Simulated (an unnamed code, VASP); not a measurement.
**Two plane-wave programs on HBr**

INCAR

```
SYSTEM = HBr
  PREC = Accurate
  ENCUT = 520
  EDIFF = 1E-7
  ISMEAR = 0
  SIGMA = 0.05
  LREAL = .False.
  LASPH = .True.
  NELM = 100
  ALGO = Fast
  ISIF = 2
  LWAVE = .False.
  LCHARG = .False.
  GGA = PS
  NBANDS = 16
```

File KPOINTS:

```
regular mesh
0
Gamma
  6 6 4
  0 0 0
```

The input POSCAR:

```
HBr
1.0
    3.0600000000     -2.7200000000      0.0000000000
    3.0600000000      2.7200000000      0.0000000000
    0.0000000000      0.0000000000      5.6140000000
H Br
2 2
Direct
    0.9250000000      0.0750000000      0.8210000000
    0.0750000000      0.9250000000      0.3210000000
    0.6672794118      0.3327205882      0.0801567510
    0.2500000000      0.7500000000      0.5000000000
```

Input for the unnamed code:

```yaml
crystal:
  lattice:
    - [3.06, -2.72, 0.0]
    - [3.06, 2.72, 0.0]
    - [0.0, 0.0, 5.614]
  atoms:
    - { symbol: H, position: [0.925, 0.075, 0.821] }
    - { symbol: H, position: [0.075, 0.925, 0.321] }
    - { symbol: Br, position: [0.6672794118, 0.3327205882, 0.080156751] }
    - { symbol: Br, position: [0.25, 0.75, 0.5] }
basis:
  ecutwfc: 420
kpoints:
  mp_grid: { grid: [6, 6, 4] }
hamiltonian:
  xc: pbesol
scf:
  occupations: { method: gaussian, width: 0.05 }
output:
  forces: true
  stress: true
  eigenvalues: true
```

Alike in both runs: task single point; functional PBEsol; k mesh 6 × 6 × 4; occupations gaussian, width 0.05 eV; no spin polarisation.

```csv
,VASP,unnamed code
version,VASP 6.6.1,unnamed code
potentials or method,"VASP PAW PBE potentials, release 64 (H, Br)","scalar-relativistic, plane waves, PAW"
plane-wave cutoff (eV),520,420
valence electrons in the cell,16,16
```

```tsv
	VASP	unnamed code	unnamed code less VASP
gap on the k mesh at the Fermi level (eV)	1.85	1.85	0.000
least direct gap on the mesh (eV)	1.97	1.97	0.000
pressure (GPa)	-3.0	-3.0	+0.01
largest component of the traceless stress (GPa)	8.36	8.33	-0.030
rms of the force components (eV/Å)	1.424	1.418	-0.0065
```

Atom by atom the forces differ by 0.012 eV/Å (rms over components).

Caveats: the PAW data sets were made with another functional, which shifts forces and pressure a little (VASP). A k mesh can miss the band edges.

Run times:

- unnamed code: 4.7 s of wall time on 1 thread (processor not recorded), started by `dft run input.yaml --threads 1 --pin off --max-ram 1228MiB --backend cpu --events-out ev --progress --plain --runs-dir out`.

Each time is that of a single run on a host shared with other jobs, which can slow it. A time includes anything else that the run computed. The unnamed code was a development build. These times show the scale of the cost.
